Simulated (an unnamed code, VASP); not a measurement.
**HgS: VASP beside the unnamed code**

```
Hg S
1.0
     0.00000    2.92585    2.92585
     2.92585    0.00000    2.92585
     2.92585    2.92585    0.00000
Hg S
1 1
Direct
  0.00000 0.00000 0.00000
  0.75000 0.75000 0.75000
```

Measurements of this composition are mostly on another form, of space group No. 152.

Alike in both runs: task single point; functional PBE; k mesh 8 × 8 × 8; occupations gaussian, width 0.03 eV; no spin polarisation.

```csv
,VASP,unnamed code
version,VASP 6.6.1,unnamed code
potentials or method,"VASP PAW PBE potentials, release 64 (Hg, S)",unnamed-code PAW
plane-wave cutoff (eV),520,420
valence electrons in the cell,18,26
```

The unnamed code gave:

| Property | Result |
| --- | --- |
| gap on the k mesh at the Fermi level (eV) | none |
| pressure (GPa) | 4.3 |

Q: Which values does VASP return?

A: gap on the k mesh at the Fermi level (eV): none; pressure (GPa): 4.6.

A gap of «none» marks a metal or a gap that the smearing closes. The two sets of potentials don't hold the same shells in valence.

The runs have no spin-orbit coupling, so splittings on Hg are missing.

Time and hardware:

|  | VASP | unnamed code |
| --- | --- | --- |
| wall time | not given | 2 s |
| run on | 1 core | 2 threads |
| processor | AMD EPYC 7R43 (Zen 3) | Intel Xeon at 2.5 GHz (Skylake/Cascade Lake) |
| launch command | `mpirun -np 1 vasp_std > vasp.out` | `dft run input.yaml --threads 2 --pin off --max-ram 5632MiB --backend cpu --events-out ev --progress --plain --runs-dir out` |

Each time is that of a single run on a shared host, so it is rough. A run may also have computed things that aren't shown. The unnamed code was a development build. These times show the scale of the cost.
